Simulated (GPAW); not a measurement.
Runs of GPAW 26.7.0 on SrB6. It takes space group Pm-3m (No. 221, cubic). The conventional cell has a = 4.190 Å, b = 4.190 Å, c = 4.190 Å, α = 90.00°, β = 90.00°, γ = 90.00°. Sr (site symmetry m-3m) has 24 B at 3.09 Å as nearest neighbours. B (site symmetry 4mm) is surrounded by 5 B at 1.73 to 1.74 Å. 

```tsv
task	level	potentials or basis	smearing	maxiter	convergence	response ecut	response k mesh	response bands	gap on the mesh (eV)	pressure (GPa)	largest force (eV/Å)
single point	PBEsol	PAW data sets generated in the run's folder for this functional, pw	fermi-dirac 0.05 eV	120	default	-	-	-	0.31	-0.3	0.92
dielectric tensor	LDA	the program's PAW data sets (release 1.2.1) made for this functional, pw	fermi-dirac 0.001 eV	150	-	80 eV	14 × 14 × 14	70	0.30	-	-
dielectric tensor	PBEsol	PAW data sets generated in the run's folder for this functional, pw	fermi-dirac 0.001 eV	150	-	80 eV	14 × 14 × 14	70	0.31	-	-
single point	LDA	the program's PAW data sets (release 1.2.1) made for this functional, pw	fermi-dirac 0.05 eV	120	default	-	-	-	0.30	(a)	0.72
```

Alike in all rows: no spin polarisation; cell as given; k mesh 5 × 5 × 5; cutoff (eV) 600.

Task: Fill in the values left out.

Result: (a) -4.6.

Caveats: the cutoff is short for stress and forces, so pressures can be off by a GPa or more (some runs); an odd mesh through Γ misses points on the zone boundary, where band edges often lie (some runs); the long-wavelength limit can be off by a per cent or two (some runs); the gap is small at this level, which inflates the dielectric constant (some runs).

A k mesh can miss the band edges, and the runs leave out spin-orbit coupling on Sr.

Not every run made on this cell is shown here.

Cost: 4 timed runs behind this (inputs of 7 atoms) took 9.7 s to 16 min of wall time each, on one thread of Arm Neoverse V2 or Intel Xeon 6975P-C (Granite Rapids). Of these: PBEsol single point, 9.7 s; LDA single point, 11 s. The times give a sense of scale, and aren't a controlled comparison. The hosts were shared with other jobs, which can slow a run.
